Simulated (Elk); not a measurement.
**Zn: levels along high-symmetry lines**

```
Zn
1.0
     2.26817   -1.30849    0.00000
     2.26817    1.30849    0.00000
    -1.59172    0.00000    7.30041
Zn
3
Direct
  0.00000 0.00000 0.00000
  0.22198 0.22198 0.66550
  0.77802 0.77802 0.33450
```

Atom numbers follow the list: Zn1, Zn2, Zn3.

The cell is the one relaxed in the Materials Project (mp-1187812), not relaxed further here; entries there can be hypothetical.

All numbers below come from DFT, PBE, all-electron APW+lo, Dirac cores, scalar-relativistic bands in Elk 11.2.3 with local patches.

The runs use a Γ-centred 14×14×5 k mesh, Fermi–Dirac smearing of 0.0272 eV, R·Kmax = 8 on the mean sphere radius, lmax = 10, no spin polarisation; no run of a second program bears this one out, and levels, gaps and moments can depend on Elk's basis and start.

Points in fractions of the reciprocal vectors of this cell: Γ (0, 0, 0), C (-0.337, 0.337, 0), C2 (-0.663, -0.337, 0), Y2 (-0.5, -0.5, 0), M2 (-0.5, -0.5, 0.5), D (-0.674, -0.326, 0.5), D2 (-0.326, 0.326, 0.5), A (0, 0, 0.5). The path joins them by straight lines in the order Γ–C–C2–Y2–Γ–M2–D–D2–A; legs that retrace an earlier one aren't tabulated. Energies are in eV from the Fermi level.

**Question.** Is there a gap?

**Answer.** none: bands cross the Fermi level, a metal.

**Question.** List the levels between -5 and 5 eV at the symmetry points.

**Answer.** 
Γ: 1.69, 1.75
C: 0.27, 0.35, 0.36, 0.82, 1.47, 3.30, 3.31, 4.78
C2: 0.27, 0.35, 0.36, 0.82, 1.47, 3.30, 3.31, 4.78
Y2: -2.57, -2.42, -1.89, -0.21, 2.18, 3.69, 4.55
M2: -2.94, -2.22, -1.58, 0.77, 1.04, 1.91
D: 0.28, 0.31, 0.41, 0.42, 2.05, 2.92, 3.86, 4.32
D2: 0.28, 0.31, 0.41, 0.42, 2.05, 2.92, 3.86, 4.32
A: -3.87, -2.96

Timing: the Elk run behind this (3 atoms in its input) took 4.6 min (wall time) on one thread of Intel Xeon Platinum 8488C (Sapphire Rapids). Command: `OMP_NUM_THREADS=1 elk`. The host was shared, so the time is rough.
